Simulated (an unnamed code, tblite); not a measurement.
# Sc₂Si₂O₇ with GFN2-xTB from a Python script

These are simulated results from tblite 0.8.0, not measurements. The cell began as a measured structure and was relaxed with r2SCAN in plane waves (unnamed code). All runs are without spin polarisation.

The symmetry is C2/m (No. 12, monoclinic); a = 6.514 Å, b = 8.499 Å, c = 4.688 Å, β = 102.8° in the conventional setting, 11.50 Å³ an atom. Sc has 6 O at 2.09–2.19 Å; Si has 4 O at 1.61–1.63 Å; O has 2 Si at 1.61 Å; O has 1 Si at 1.63 Å and 2 Sc at 2.10 Å; O has 1 Si at 1.63 Å and 2 Sc at 2.09–2.19 Å.

tblite solves periodic systems at the zone centre alone, so the script builds a cluster of 2×1×2 conventional cells (88 atoms), which folds in a coarse mesh of k points.

run.py reads:

```python
import json
from ase import Atoms
from ase.build import make_supercell
from ase.units import Bohr, GPa, Hartree
from tblite.interface import Calculator

atoms = Atoms(['Sc', 'Sc', 'Si', 'Si', 'O', 'O', 'O', 'O', 'O', 'O', 'O'],
              cell=[[3.25688454, -4.24928842, 0.01092212], [3.25688454, 4.24928842, 0.01092212], [-1.05375463, 0.0, 4.56814449]],
              scaled_positions=[[0.690312785, 0.309687215, 0.5], [0.309687215, 0.690312785, 0.5], [0.223962243, 0.223962243, 0.908061646], [0.776037757, 0.776037757, 0.091938354], [0.0, 0.0, 0.0], [0.393878314, 0.393878314, 0.22050379], [0.606121686, 0.606121686, 0.77949621], [0.078415731, 0.393525755, 0.713209243], [0.606474245, 0.921584269, 0.286790757], [0.921584269, 0.606474245, 0.286790757], [0.393525755, 0.078415731, 0.713209243]],
              pbc=True)
cluster = make_supercell(atoms, [[2, 2, 0], [-1, 1, 0], [0, 0, 2]])
calc = Calculator('GFN2-xTB', cluster.numbers, cluster.positions / Bohr, lattice=cluster.cell[:] / Bohr, periodic=cluster.pbc)
calc.set('temperature', 0.02 / Hartree)
calc.set('max-iter', 150)
res = calc.singlepoint()
levels = res.get('orbital-energies') * Hartree
nv = round(res.get('orbital-occupations').sum() / 2)
cells = len(cluster) // len(atoms)
out = {'energy_per_cell': res.get('energy') * Hartree / cells, 'homo': levels[nv - 1], 'lumo': levels[nv],
       'stress': (-res.get('virial') * Hartree / cluster.get_volume() / GPa).tolist(), 'charges': res.get('charges')[:len(atoms)].tolist(), 'electrons': 2 * nv / cells}
json.dump(out, open('results.json', 'w'))
for key, value in out.items():
    print(key, value)
```

Command: `python run.py`.

Output:

```
------------------------------------------------------------
  cycle        total energy    energy error   density error
------------------------------------------------------------
      1     -264.7026930878  -2.6587161E+02   4.7307057E-01
      2     -276.2313567794  -1.1528664E+01   2.5603601E-01
      3     -277.0778618703  -8.4650509E-01   1.7587450E-01
      4     -277.1880991209  -1.1023725E-01   1.4716881E-01
      5     -277.3198553271  -1.3175621E-01   8.4726813E-02
      6     -277.3102183567   9.6369704E-03   9.1126774E-02
      7     -277.3496104901  -3.9392133E-02   8.5322417E-02
      8     -277.3302875059   1.9322984E-02   8.9377244E-02
      9     -276.9365349415   3.9375256E-01   9.2972054E-02
     10     -277.2821938464  -3.4565890E-01   5.0421111E-02
     11     -277.3460683333  -6.3874487E-02   2.1999730E-02
     12     -277.3634222968  -1.7353964E-02   4.2965138E-03
     13     -277.3629460877   4.7620909E-04   3.9323470E-03
     14     -277.3632480903  -3.0200257E-04   3.3708249E-03
     15     -277.3637135565  -4.6546626E-04   1.3118312E-03
     16     -277.3637441901  -3.0633524E-05   6.7052687E-04
     17     -277.3637527313  -8.5412285E-06   3.1971844E-04
     18     -277.3637534722  -7.4087552E-07   2.1312103E-04
     19     -277.3637551123  -1.6401235E-06   8.0810994E-05
     20     -277.3637550936   1.8690343E-08   5.6165613E-05
     21     -277.3637551217  -2.8099237E-08   5.3620622E-05
     22     -277.3637549994   1.2226076E-07   1.0504593E-04
     23     -277.3637551034  -1.0392046E-07   3.8760009E-05
     24     -277.3637551202  -1.6821105E-08   1.9788928E-05
------------------------------------------------------------

energy_per_cell -943.4315262179348
homo -13.72839590876618
lumo -12.38502380353108
stress [[2.3118351736447877, -4.8227724114382775e-06, -1.4773910252971068], [-4.822772411709101e-06, -0.18388777730063746, -1.0119170925401776e-06], [-1.4773910252971072, -1.0119170923533086e-06, 0.8266293698114483]]
charges [0.8916952863244437, 0.8916958346461406, 0.7400745007858746, 0.7400624536606024, -0.3939246996525825, -0.5094380996011552, -0.5094356071384663, -0.4626848674214301, -0.4626834219150555, -0.46268241365818574, -0.46268357346873246]
electrons 56.0
```

The cycle table is in hartree for the whole cluster, and the lines after it are in eV (the energy for one cell). The printed stress is in GPa and positive in compression, and the pressure is its mean diagonal.

GFN2-xTB gives a gap of 1.34 eV. On the same cell, plane-wave PBE (unnamed code, 6×6×6 k points and the special points) gives a gap of 4.41 eV and r2SCAN a gap of 4.95 eV; on shared hosts these took about 29 and 67 core-seconds on the 11-atom cell. Semilocal gaps usually lie below measured ones. xTB was fitted to molecules, so gaps, charges and pressures of solids can be far off, and the gap also depends on the size of the cluster.

The same script was run on cells scaled at fixed shape and fractional coordinates:

| volume (Å³/atom) | energy (meV/atom) | pressure (GPa, positive in compression) | gap (eV) |
| --- | --- | --- | --- |
| 10.12 | 96.9 | 23.93 | 1.31 |
| 10.81 | 24.0 | 10.63 | 1.33 |
| 11.50 | 0.0 | 0.98 | 1.34 |
| 12.19 | 11.5 | -6.03 | 1.35 |
| 12.88 | 49.8 | -11.67 | 1.34 |

A Birch-Murnaghan fit puts the minimum at 11.59 Å³/atom, 0.8 % above the given cell, with a bulk modulus of 133 GPa at fixed shape.

xTB was fitted mostly to molecules, and a small cluster samples few k points, so gaps, pressures and kinks along a curve can be far from a solid's.
